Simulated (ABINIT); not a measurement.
# SnSeS (P3m1) in ABINIT: single point with LDA

Aim: the single point of SnSeS with LDA.

Everything below comes from runs of ABINIT 10.8.3 (patched build). Logs are shortened: lines on timing, memory, paths and dates and some standing lists are left out, and cuts for length are marked. The log counts tension as positive stress, the text compression.

**1. The structure**

Symmetry: P3m1, No. 156, trigonal system. The conventional cell has a = 3.760 Å, b = 3.760 Å, c = 6.364 Å, α = 90.00°, β = 90.00°, γ = 120.00°. Around Sn (site symmetry 3m) lie 3 S at 2.61 Å and 3 Se at 2.69 Å. Around Se (site symmetry 3m) lie 3 Sn at 2.69 Å. S (site symmetry 3m) is surrounded by 3 Sn at 2.61 Å.

The cell comes from a database or a generator and needn't be the stable form of this composition.

**2. Single point, LDA**

File run.abi:

```
# Pseudopotentials
pp_dirpath "./"
pseudos "Sn.upf, Se.upf, S.upf"

# Structure
acell 3*1.0 Angstrom
rprim
     3.7602027100     0.0000000000     0.0000000000
    -1.8801013550     3.2564310702     0.0000000000
     0.0000000000     0.0000000000     6.3640250100
ntypat 3
znucl 50 34 16
natom 3
typat 1 2 3
xred
     0.3333333333     0.6666666667     0.0076460600
     0.0000000000     0.0000000000     0.7577104000
     0.6666666667     0.3333333333     0.2346445400

# Plane-wave basis
ecut 40.0

# k points
kptopt 1
ngkpt 6 6 3
nshiftk 1
shiftk 0.0 0.0 0.0

# Exchange and correlation
ixc 7

# Bands and occupations
nband 22
occopt 3
tsmear 0.05 eV

# SCF cycle
nstep 100
tolvrs 1.0e-10

# Output
iomode 3
prtwf 0
prtden 0
prteig 0
prtebands 0
```

Potentials or basis: PseudoDojo NC SR LDA v0.4.1 standard.

Started as:

```console
$ abinit run.abi > log 2>&1
```

run.abo:

```text
.Version 10.8.3 of ABINIT
 Symmetries : space group P3 m 1 (#156); Bravais hP (primitive hexag.)
================================================================================
 Values of the parameters that define the memory need of the present run
     intxc =       0    ionmov =       0      iscf =       7    lmnmax =       6
     lnmax =       6     mgfft =      72  mpssoang =       3    mqgrid =    3424
     natom =       3  nloc_mem =       1    nspden =       1   nspinor =       1
    nsppol =       1      nsym =       6    n1xccc =    2501    ntypat =       3
    occopt =       3   xclevel =       1
       mpw =        6408          nfft =      145800          nkpt =          17
================================================================================
================================================================================

--------------------------------------------------------------------------------
------------- Echo of variables that govern the present computation ------------
--------------------------------------------------------------------------------
 -outvars: echo values of preprocessed input variables --------
            acell      1.8897261259E+00  1.8897261259E+00  1.8897261259E+00 Bohr
              amu      1.18710000E+02  7.89600000E+01  3.20660000E+01
             ecut      4.00000000E+01 Hartree
              ixc           7
         kptrlatt        6    0    0      0    6    0      0    0    3
          kptrlen      3.60787930E+01
            natom           3
            nband          22
            ngfft          45      45      72
             nkpt          17
            nstep         100
             nsym           6
           ntypat           3
           occopt           3
           prtden           0
        prtebands           0
           prteig           0
            prtwf           0
            rprim      3.7602027100E+00  0.0000000000E+00  0.0000000000E+00
                      -1.8801013550E+00  3.2564310702E+00  0.0000000000E+00
                       0.0000000000E+00  0.0000000000E+00  6.3640250100E+00
          spgroup         156
           tolvrs      1.00000000E-10
           tsmear      1.83746611E-03 Hartree
            typat      1  2  3
           xangst     -1.8801013452E-10  2.1709540469E+00  4.8659717068E-02
                      -1.8801015106E-10  1.0854722927E-10  4.8220879359E+00
                       1.8801013548E+00  1.0854770235E+00  1.4932837210E+00
            xcart     -3.5528766313E-10  4.1025085806E+00  9.1953538623E-02
                      -3.5528769439E-10  2.0512453505E-10  9.1124255540E+00
                       3.5528766495E+00  2.0512542904E+00  2.8218972610E+00
             xred      3.3333333330E-01  6.6666666670E-01  7.6460600000E-03
                      -3.3333410106E-11  3.3333188062E-11  7.5771040000E-01
                       6.6666666663E-01  3.3333333337E-01  2.3464454000E-01
            znucl       50.00000   34.00000   16.00000

[... 121 lines left out ...]
    1       0.000000000000      0.000000000000      0.006891877381
    2       0.000000000000      0.000000000000     -0.019456712714
    3       0.000000000000      0.000000000000      0.012564866295

 cartesian coordinates (angstrom) at end:
    1     -0.00000000018801     2.17095404690855     0.04865971706796
    2     -0.00000000018801     0.00000000010855     4.82208793593710
    3      1.88010135481199     1.08547702350855     1.49328372101995

 cartesian forces (hartree/bohr) at end:
    1      0.00000000000000     0.00000000000000    -0.00057306798461
    2     -0.00000000000000    -0.00000000000000     0.00161785260202
    3      0.00000000000000     0.00000000000000    -0.00104478461742
 frms,max,avg= 6.6977848E-04 1.6178526E-03   0.000E+00  0.000E+00 -8.582E-10 h/b

 cartesian forces (eV/Angstrom) at end:
    1      0.00000000000000     0.00000000000000    -0.02946834059287
    2     -0.00000000000000    -0.00000000000000     0.08319332572440
    3      0.00000000000000     0.00000000000000    -0.05372498513152
 frms,max,avg= 3.4441394E-02 8.3193326E-02   0.000E+00  0.000E+00 -4.413E-08 e/A
 length scales=  1.889726125908  1.889726125908  1.889726125908 bohr
              =  1.000000000000  1.000000000000  1.000000000000 angstroms
 Fermi (or HOMO) energy (hartree) =   0.12101   Average Vxc (hartree)=  -0.36321
 Eigenvalues (hartree) for nkpt=  17  k points:
 kpt#   1, nband= 22, wtk=  0.00926, kpt=  0.0000  0.0000  0.0000 (reduced coord)
  -1.61339   -1.61339   -1.61217   -1.61217   -1.61172   -0.66768   -0.66768   -0.66619
  -0.66556   -0.66556   -0.39876   -0.33492   -0.10662    0.07170    0.07170    0.09461
   0.10384    0.10384    0.14673    0.22077    0.28098    0.28098
      occupation numbers for kpt#   1
   2.00000    2.00000    2.00000    2.00000    2.00000    2.00000    2.00000    2.00000
   2.00000    2.00000    2.00000    2.00000    2.00000    2.00000    2.00000    2.00000
   1.99983    1.99983    0.00000    0.00000    0.00000    0.00000
 prteigrs : prtvol=0 or 1, do not print more k-points.

--- !EnergyTerms
iteration_state     : {dtset: 1, }
comment             : Components of total free energy in Hartree
kinetic             :  1.29220977571053E+02
hartree             :  7.17740127956808E+01
xc                  : -4.87391575253644E+01
Ewald energy        : -1.03572191079759E+02
psp_core            :  4.75809018651781E+00
local_psp           : -1.92485246022733E+02
non_local_psp       : -7.18105068792603E+01
internal            : -2.10854020953865E+02
'-kT*entropy'       : -1.40849181472488E-06
total_energy        : -2.10854022362357E+02
total_energy_eV     : -5.73763024402081E+03
band_energy         : -2.40699771683167E+01
...

 Cartesian components of stress tensor (hartree/bohr^3)
  sigma(1 1)=  8.27507488E-05  sigma(3 2)=  0.00000000E+00
  sigma(2 2)=  8.27507490E-05  sigma(3 1)=  0.00000000E+00
  sigma(3 3)=  6.20082353E-05  sigma(2 1)=  0.00000000E+00

-Cartesian components of stress tensor (GPa)         [Pressure= -2.2312E+00 GPa]
- sigma(1 1)=  2.43461108E+00  sigma(3 2)=  0.00000000E+00
- sigma(2 2)=  2.43461109E+00  sigma(3 1)=  0.00000000E+00
- sigma(3 3)=  1.82434527E+00  sigma(2 1)=  0.00000000E+00

== END DATASET(S) ==============================================================
================================================================================

 -outvars: echo values of variables after computation  --------
            acell      1.8897261259E+00  1.8897261259E+00  1.8897261259E+00 Bohr
           etotal     -2.1085402236E+02
            fcart      2.0210066291E-28  1.1668287213E-28 -5.7306798461E-04
                      -4.0420132582E-28 -2.3336574427E-28  1.6178526020E-03
                       2.0210066291E-28  1.1668287213E-28 -1.0447846174E-03
            rprim      3.7602027100E+00  0.0000000000E+00  0.0000000000E+00
                      -1.8801013550E+00  3.2564310702E+00  0.0000000000E+00
                       0.0000000000E+00  0.0000000000E+00  6.3640250100E+00
           strten      8.2750748790E-05  8.2750749010E-05  6.2008235347E-05
                       0.0000000000E+00  0.0000000000E+00  0.0000000000E+00
           xangst     -1.8801013452E-10  2.1709540469E+00  4.8659717068E-02
                      -1.8801015106E-10  1.0854722927E-10  4.8220879359E+00
                       1.8801013548E+00  1.0854770235E+00  1.4932837210E+00
             xred      3.3333333330E-01  6.6666666670E-01  7.6460600000E-03
                      -3.3333410106E-11  3.3333188062E-11  7.5771040000E-01
                       6.6666666663E-01  3.3333333337E-01  2.3464454000E-01
 Calculation completed.
```

Run time: 3 min. Hardware: 1 thread of AMD EPYC 7R43 (Zen 3), shared host; peak memory 0.11 GiB.

What came out:

| Quantity | Value |
| --- | --- |
| Free energy | -5737.6302 eV |
| Pressure | -2.2 GPa |
| Largest force | 0.083 eV/Å |
| Band gap on the k mesh | 0.83 eV, indirect (least direct gap 1.17 eV) |
| Valence electrons inside the program's atomic spheres | Sn 10.49; Se 13.24; S 3.84 |

Forces on the atoms (eV/Å):
```
Sn   0.000  0.000 -0.029
Se   0.000  0.000  0.083
S    0.000  0.000 -0.054
```

Levels at points of the mesh, in eV from the valence-band top:
| k point | band 16 | band 17 | band 18 | band 19 | band 20 | band 21 |
| --- | --- | --- | --- | --- | --- | --- |
| (0.00, 0.00, 0.00) | -0.29 | -0.04 | -0.04 | 1.13 | 3.15 | 4.78 |
| (0.50, 0.00, 0.00) | -2.53 | -0.97 | -0.30 | 1.10 | 3.94 | 5.65 |

Caveat: spin-orbit coupling is left out, which moves the levels of the heavy elements; an odd mesh through Γ misses points on the zone boundary, where band edges often lie.
